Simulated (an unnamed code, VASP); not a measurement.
Two plane-wave programs on Si

Contents of INCAR:

```
SYSTEM = Si
PREC     = Accurate       ! precision mode
ENCUT    = 520            ! plane-wave cutoff, eV
EDIFF    = 1E-6           ! SCF threshold, eV
ISMEAR   = 0              ! smearing method
SIGMA    = 0.05           ! smearing width, eV
LREAL    = .False.        ! projectors in reciprocal space
LASPH    = .True.         ! aspherical terms in the spheres
NELM     = 100            ! most SCF steps
ALGO     = Fast           ! electronic algorithm
ISIF     = 2              ! what is computed and relaxed
LWAVE    = .False.        ! write WAVECAR
LCHARG   = .False.        ! write CHGCAR
LDIPOL   = .True.       
IDIPOL   = 3            
DIPOL    = 0.5 0.5 0.500
GGA      = PS             ! functional
EFIELD   = 0.3          
NBANDS   = 28             ! bands
```

KPOINTS

```
regular mesh
0
Gamma
  9 9 1
  0 0 0
```

The input POSCAR:

```
Si
1.0
    3.8417168278      0.0000000000      0.0000000000
    0.0000000000      3.8417168278      0.0000000000
    0.0000000000      0.0000000000     25.8660160814
Si
9
Direct
    0.0000000000      0.0000000000      0.2899557464
    0.5000000000      0.0000000000      0.3424668098
    0.5000000000      0.5000000000      0.3949778732
    0.0000000000      0.5000000000      0.4474889366
    0.0000000000      0.0000000000      0.5000000000
    0.5000000000      0.0000000000      0.5525110634
    0.5000000000      0.5000000000      0.6050221268
    0.0000000000      0.5000000000      0.6575331902
    0.0000000000      0.0000000000      0.7100442536
```

Input for the unnamed code:

```yaml
crystal:
  lattice:
    - [3.8417168278, 0.0, 0.0]
    - [0.0, 3.8417168278, 0.0]
    - [0.0, 0.0, 25.8660160814]
  atoms:
    - { symbol: Si, position: [0.0, 0.0, 0.2899557464] }
    - { symbol: Si, position: [0.5, 0.0, 0.3424668098] }
    - { symbol: Si, position: [0.5, 0.5, 0.3949778732] }
    - { symbol: Si, position: [0.0, 0.5, 0.4474889366] }
    - { symbol: Si, position: [0.0, 0.0, 0.5] }
    - { symbol: Si, position: [0.5, 0.0, 0.5525110634] }
    - { symbol: Si, position: [0.5, 0.5, 0.6050221268] }
    - { symbol: Si, position: [0.0, 0.5, 0.6575331902] }
    - { symbol: Si, position: [0.0, 0.0, 0.7100442536] }
basis:
  ecutwfc: 420
kpoints:
  mp_grid: { grid: [9, 9, 1] }
hamiltonian:
  xc: pbesol
scf:
  occupations: { method: gaussian, width: 0.05 }
  max_iter: 88
output:
  forces: true
  stress: true
  eigenvalues: true
efield:
  axis: 3
  dipole_correction: true
  ramp_width: 0.04
  amplitude: -0.3
```

Alike in both runs: task single point; functional PBEsol; k mesh 9 × 9 × 1; occupations gaussian, width 0.05 eV; no spin polarisation.

|  | VASP | unnamed code |
| --- | --- | --- |
| version | VASP 6.6.1 | unnamed code |
| potentials or method | VASP PAW PBE potentials, release 64 (Si) | scalar-relativistic, plane waves, PAW |
| plane-wave cutoff (eV) | 520 | 420 |
| valence electrons in the cell | 36 | 36 |

```tsv
	VASP	unnamed code	unnamed code less VASP
gap on the k mesh at the Fermi level (eV)	none	none	-
rms of the force components (eV/Å)	0.032	0.034	+0.0025
```

Atom by atom the forces differ by 0.003 eV/Å (rms over components). A gap of «none» marks a metal or a gap that the smearing closes. With one functional, cell and mesh, what is left measures potentials, basis and numerics.

Caveats: the PAW data sets were made with another functional, which shifts forces and pressure a little (VASP).

Time and hardware:

|  | unnamed code | VASP |
| --- | --- | --- |
| wall time | 19 s | not given |
| run on | 1 thread | 1 core |
| processor | Intel Xeon 6975P-C (Granite Rapids) | Intel Xeon Platinum 8488C (Sapphire Rapids) |
| launch command | `dft run input.yaml --threads 1 --pin off --max-ram 2560MiB --backend cpu --events-out ev --progress --plain --runs-dir out` | `mpirun -np 1 vasp_std > vasp.out` |

Each run was timed once on a host shared with other jobs, which can slow it. A run may also have computed things that aren't shown. The unnamed code was a development build.
